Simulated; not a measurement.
CrIr₃ (R-3m), the program, DFT, PBE, PAW with the program's default frozen-core files, scalar-relativistic.

Command: `dft run input.yaml --threads 2 --pin off --max-ram 6144MiB --backend cpu --events-out ev --progress --plain --runs-dir out`

```yaml
crystal:
  lattice:
    - [3.8185528857, 0.1312870738, 0.1312870738]
    - [0.1312870738, 3.8185528857, 0.1312870738]
    - [0.1312870738, 0.1312870738, 3.8185528857]
  atoms:
    - { symbol: Cr, position: [0.0, 0.0, 0.0], spin: -1.7 }
    - { symbol: Ir, position: [0.0, 0.5, 0.5], spin: 0.2 }
    - { symbol: Ir, position: [0.5, 0.5, 0.0], spin: 0.2 }
    - { symbol: Ir, position: [0.5, 0.0, 0.5], spin: 0.2 }
magnetization:
  spin_polarized: true
kpoints:
  mp_grid: { grid: [8, 8, 8] }
scf:
  occupations: { method: tetrahedron }
  lower_state_search: "off"
hamiltonian:
  xc: pbe
  pseudopotentials: { kind: paw }
output:
  forces: true
  stress: true
  eigenvalues: true
  eigenstates:
    nscf_kmesh: { grid: [8, 8, 8] }
    top_band: c48
    magnetocrystalline_anisotropy: {}
```

Output:

```
Error: output.eigenstates.magnetocrystalline_anisotropy with scf.occupations.method: tetrahedron|tetrahedron_uncorrected — the magnetisation that the coupling raises across the run's is a sum over pairs of states by fillings that are a function of the level alone, which those of the tetrahedra are not; fill the bands by a smearing, or drop magnetocrystalline_anisotropy
```

Problem. What is wrong with this input?

Solution. The force-theorem output refuses tetrahedron occupations.

Time and hardware: the run behind this (4 atoms in its input) lasted 0.04 s of wall time on 2 threads of Arm Neoverse V1. The host was shared with other jobs. The program was a development build.
